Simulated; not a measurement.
# EuZn2Sb2 (P-3m1): a single-point run

Wanted: a converged single-point run for EuZn2Sb2 (P-3m1), and a check of what comes out. The structure is shown as the input types it.

Method: DFT PBE, scalar-relativistic, plane waves, PAW.

3 further runs of the same task are left out: 3 that didn't finish. Runs told in other sessions of the task aren't counted.

## Step 1: The structure to begin with

Symmetry: P-3m1, No. 164, trigonal system. Conventional cell: a = 4.557 Å, b = 4.557 Å, c = 7.448 Å, α = 90.00°, β = 90.00°, γ = 120.00°. Around Eu (site symmetry -3m) lie 6 Sb at 3.28 Å and 6 Zn at 3.76 Å. Sb (site symmetry 3m) has 4 Zn at 2.73 to 2.81 Å and 3 Eu at 3.28 Å in its first shell of neighbours. Zn (site symmetry 3m) has 4 Sb at 2.73 to 2.81 Å in its first shell of neighbours.

Coordinates:

```
Eu Sb Zn
1.0
     4.55742    0.00000    0.00000
    -2.27871    3.94684    0.00000
     0.00000    0.00000    7.44756
Eu Sb Zn
1 2 2
Direct
  0.00000 0.00000 0.00000
  0.66667 0.33333 0.73645
  0.33333 0.66667 0.26355
  0.66667 0.33333 0.35981
  0.33333 0.66667 0.64019
```

## Step 2: The calculation

input.yaml reads:

```yaml
crystal:
  lattice:
    - [4.557423974265, 2.886749529855e-11, 0.0]
    - [-2.278711987158, 3.946844937516, 0.0]
    - [0.0, 0.0, 7.4475626523]
  atoms:
    - { symbol: Eu, position: [0.0, 0.0, 0.0], spin: 7.0 }
    - { symbol: Sb, position: [0.6666666666667, 0.3333333333333, 0.7364469627] }
    - { symbol: Sb, position: [0.3333333333333, 0.6666666666667, 0.2635530373] }
    - { symbol: Zn, position: [0.6666666666667, 0.3333333333333, 0.3598080325] }
    - { symbol: Zn, position: [0.3333333333333, 0.6666666666667, 0.6401919675] }
basis:
  ecutwfc: 420
  ecutrho_ratio: 4
kpoints:
  mp_grid: { grid: [1, 1, 1] }
hamiltonian:
  xc: pbe
scf:
  occupations: { method: gaussian, width: 0.05 }
  max_iter: 80
output:
  forces: true
  stress: true
magnetization:
  spin_polarized: true
```

On the command line:

```sh
$ dft run input.yaml --threads 4 --pin off --max-ram 7168MiB --backend cpu --events-out ev --progress --plain --runs-dir out
```

**Question.** How will this run end, and is anything wrong with its input?

The run converged and reported no error, with warnings (stability check not made, symmetry narrowed by open shell). It gives a pressure of 19 GPa, which is large; a structure far from rest gives such values too, whatever the setting.

The suspect setting: kpoints.mp_grid.grid is [1, 1, 1]. One k-point can't sample the Brillouin zone of so small a cell.

To check: set kpoints.mp_grid.grid to [8, 8, 4].

Timing: of two timed runs behind this (inputs of 5 atoms), the shorter took 2.1 s of wall time and the longer 61 s, on 4 threads of Arm Neoverse V2. The hosts were shared, and the program was a development build.
